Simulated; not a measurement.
A plane-wave DFT run (scalar-relativistic PAW potentials unless the input names others): input and command.

```yaml
crystal:
  lattice:
    - [2.5578982136, -2.5578982136, 0.0]
    - [2.5578982136, 0.0, -2.5578982136]
    - [4.9425913464, 4.9425913464, 4.9425913464]
  atoms:
    - { symbol: Zr, position: [1.0, 0.0, 0.8625533963] }
    - { symbol: Zr, position: [0.3333333333, 0.3333333333, 0.5175389381] }
    - { symbol: Zr, position: [0.6666666667, 0.6666666667, 0.1725244798] }
    - { symbol: O, position: [0.6666666667, 0.6666666667, 0.4312853235] }
    - { symbol: O, position: [1.0, 0.0, 0.0862708653] }
    - { symbol: O, position: [0.3333333333, 0.3333333333, 0.7762997818] }
    - { symbol: O, position: [0.6666666667, 0.6666666667, 0.9488070109] }
    - { symbol: O, position: [1.0, 0.0, 0.6037925527] }
    - { symbol: O, position: [0.3333333333, 0.3333333333, 0.2587780944] }
basis:
  ecutwfc: 420
kpoints:
  mp_grid: { grid: [7, 7, 3] }
hamiltonian:
  xc: pbe
scf:
  occupations: { method: gaussian, width: 1.0 }
  max_iter: 60
output:
  forces: true
  eigenvalues: true
  stress: true
```

```bash
dft run input.yaml --threads 2 --pin off --max-ram 5120MiB --backend cpu --events-out ev --progress --plain --runs-dir out
```

Abridged log:
```
Basis set: ecut = 420 eV, 1865 PW (Γ), exchange–correlation on 50×50×120 points (8 copies of the dense FFT grid, shifted against one another)
Bands: 49, of which v1, the nominal top of the filled ones, is band 36 counted from 1 (35 counted from 0)
Symmetry: 12 space group operations
k-points: 20 of 147
SCF iter   1: F=—  HF=-15970.651102 eV  |F-HF|=—  |Δ(HF+E_count)|=         —  Δρ=2.99e-3  dr2=1.00e-2  ethr=1.77e-3  ⟨swp⟩=5.0  Hψ=3541  notcnv=0
SCF iter   2: F=—  HF=-15970.649286 eV  |F-HF|=—  |Δ(HF+E_count)|=   1.82e-3  Δρ=1.27e-3  dr2=1.03e-3  ethr=1.40e-5  ⟨swp⟩=2.0  Hψ=1846  notcnv=0
SCF iter   3: F=—  HF=-15970.649400 eV  |F-HF|=—  |Δ(HF+E_count)|=   1.13e-4  Δρ=5.68e-4  dr2=2.03e-4  ethr=1.43e-6  ⟨swp⟩=2.0  Hψ=1324  notcnv=0
SCF iter   4: F=—  HF=-15970.649508 eV  |F-HF|=—  |Δ(HF+E_count)|=   1.08e-4  Δρ=1.43e-4  dr2=1.06e-5  ethr=2.81e-7  ⟨swp⟩=2.2  Hψ=1513  notcnv=0
SCF iter   5: F=—  HF=-15970.649490 eV  |F-HF|=—  |Δ(HF+E_count)|=   1.74e-5  Δρ=5.94e-5  dr2=2.64e-6  ethr=1.47e-8  ⟨swp⟩=2.0  Hψ=1669  notcnv=0
SCF iter   6: F=—  HF=-15970.649490 eV  |F-HF|=—  |Δ(HF+E_count)|=   1.43e-7  Δρ=1.86e-5  dr2=2.35e-7  ethr=3.67e-9  ⟨swp⟩=2.0  Hψ=1363  notcnv=0
SCF iter   7: F=-15970.649491 eV  HF=-15970.649491 eV  |F-HF|=4.82e-9  |Δ(HF+E_count)|=   2.02e-7  Δρ=6.26e-6  dr2=3.39e-8  ethr=1.39e-10  ⟨swp⟩=6.8  Hψ=3434  notcnv=0
SCF 1 converged in 7 iterations: F = -15970.649491 eV  dr2 = 3.39e-8
SCF converged after 7 iterations
Free energy (F): -15970.649491 eV
Harris-Foulkes:  -15970.649491 eV  (|F-HF|=4.82e-9)
Internal energy: -15970.631291 eV  (E = F + TS)
E sigma→0 (E₀):  -15970.640391 eV
Entropy (-TS):   -0.018200 eV (-2.022 meV/atom)
Fermi energy:    14.214829 eV
--- Forces (eV/Å), atoms counted from 1 ---
  atom   1  Zr    -2.05282684    -2.05282684    -2.05282684
  atom   2  Zr     0.00000000     0.00000000     0.00000000
  atom   3  Zr     2.05282684     2.05282684     2.05282684
  atom   4  O      0.24712191     0.24712191     0.24712191
  atom   5  O      1.93815495     1.93815495     1.93815495
  atom   6  O      0.23375624     0.23375624     0.23375624
  atom   7  O     -1.93815495    -1.93815495    -1.93815495
  atom   8  O     -0.24712191    -0.24712191    -0.24712191
  atom   9  O     -0.23375624    -0.23375624    -0.23375624
--- Stress (GPa, compression-positive) ---
       13.563303       6.518064       6.518064
        6.518064      13.563303       6.518064
        6.518064       6.518064      13.563303
  P = ⅓ Tr σ = 13.5633 GPa (135.633 kbar)
```

One setting here is unusual or wrong in general: a smearing of electronvolts (scf.occupations: {"method": "gaussian", "width": 0.05} → {"method": "gaussian", "width": 1.0}). For this cell it did little harm to the result: the run converged in 7 SCF iterations (reference: 7) with an energy at zero smearing 0.84 meV/atom above the reference's, pressure 13.56 GPa, largest force 3.556 eV/Å, gap on the mesh 3.56 eV. A reference run from the same start on usual settings converged with pressure 13.54 GPa, largest force 3.563 eV/Å, gap on the mesh 3.56 eV.

The run took 5.1 s on 2 threads of Arm Neoverse N1, with other jobs on the host, peak memory 0.39 GiB.